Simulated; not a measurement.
Crystal: InRh.

```
In Rh
1.0
     3.19600    0.00000    0.00000
     0.00000    3.19600    0.00000
     0.00000    0.00000    3.19600
In Rh
1 1
Direct
  0.50000 0.50000 0.50000
  0.00000 0.00000 0.00000
```

| Property | Result |
| --- | --- |
| Program | unnamed code |
| Task | single point |
| Functional | PBEsol |
| Potentials or basis | all-electron LAPW, scalar-relativistic |
| Cutoff | 263 eV (chosen from the basis error) |
| Basis error allowed | 0.001 eV/atom |
| k mesh | 8 × 8 × 8 |
| Occupations | fermi-dirac, width 0.05 eV |
| Spin | no spin polarisation |

On this cell: pressure -1.1 GPa; largest force zero by symmetry; band gap on the k mesh none (metal or under the smearing width).

The same run follows on a disturbed copy (atoms moved at random, drawn with an rms of 0.05 Å):

```
In Rh
1.0
     3.19600    0.00000    0.00000
     0.00000    3.19600    0.00000
     0.00000    0.00000    3.19600
In Rh
1 1
Direct
  0.47901 0.49434 0.48482
  0.99671 0.98685 0.99456
```

Question: What does the disturbed cell give?

Answer: The energy (extrapolated to zero smearing) moves by +7.4 meV/atom; pressure -0.8 GPa; largest force 0.428 eV/Å; band gap on the k mesh none (metal or under the smearing width).

Forces in eV/Å, atoms in the order of the input:
```
In   0.351 -0.150  0.195
Rh  -0.351  0.150 -0.195
```

Stress tensor (GPa, compression positive):
```
-0.92 -0.19  0.25
-0.19 -0.73 -0.11
 0.25 -0.11 -0.76
```

Run times: of two timed runs behind this (PBEsol single point; inputs of 2 atoms), the shorter took 37 s of wall time and the longer 8 min, on one thread of Intel Xeon at 2.5 GHz (Skylake/Cascade Lake). Launch command: `dft run input.yaml --threads 1 --pin off --max-ram 3072MiB --backend cpu --events-out ev --progress --plain --runs-dir out`. The hosts were shared, so the times are rough. The program was a development build.
